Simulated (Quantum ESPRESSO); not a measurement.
KNbO3: zone-centre phonons and dielectric response under several settings

```
CELL_PARAMETERS angstrom
4.02918 0.00000 0.00000
0.00000 4.02918 0.00000
0.00000 0.00000 4.02918
ATOMIC_POSITIONS crystal
Nb 0.50000 0.50000 0.50000
K 0.00000 0.00000 0.00000
O 0.50000 0.50000 0.00000
O 0.50000 0.00000 0.50000
O 0.00000 0.50000 0.50000
```

Measurements of this composition are mostly on another form, of space group No. 38.

All runs used Quantum ESPRESSO 7.5; potentials PseudoDojo 0.4.1 SR PBE standard; k mesh 6 × 6 × 6, shifted; relaxed cell; no spin polarisation; cutoff 1143 eV; occupations smeared at first, fixed for the response.

```csv
level,volume (Å³/atom),lowest optical mode without the field (cm⁻¹),highest optical mode without the field (cm⁻¹),highest mode with the field (cm⁻¹),ε∞ (mean),Born charge of atom 1 (e)
AM05,?,?,?,?,?,?
WC,12.69,181i,488,784,6.38,9.54
PBE,13.03,228i,468,753,6.36,9.60
```

Task: What stands in the row left open?

Result: Volume 12.72 Å³/atom; lowest optical mode without the field 212i cm⁻¹; highest optical mode without the field 477 cm⁻¹; highest mode with the field 771 cm⁻¹; ε∞ 6.39; Born charge of atom 1 9.60 e.

Values marked i are imaginary: the cell is unstable against those modes at that level, or the meshes are too thin.

Caveats: some modes are imaginary; the potentials were made for another functional, which shifts forces and pressure (some runs).

For the row left open. Caveat: the potentials were made for another functional, which shifts forces and pressure; some modes are imaginary.

Wall-clock times: AM05 phonon run, 11 min on one thread of Intel Xeon 6975P-C (Granite Rapids); WC phonon run, 17 min on one thread of Arm Neoverse V2; PBE phonon run, 22 min on one thread of Arm Neoverse V1. This isn't a like-for-like benchmark. The hosts were shared with other jobs.
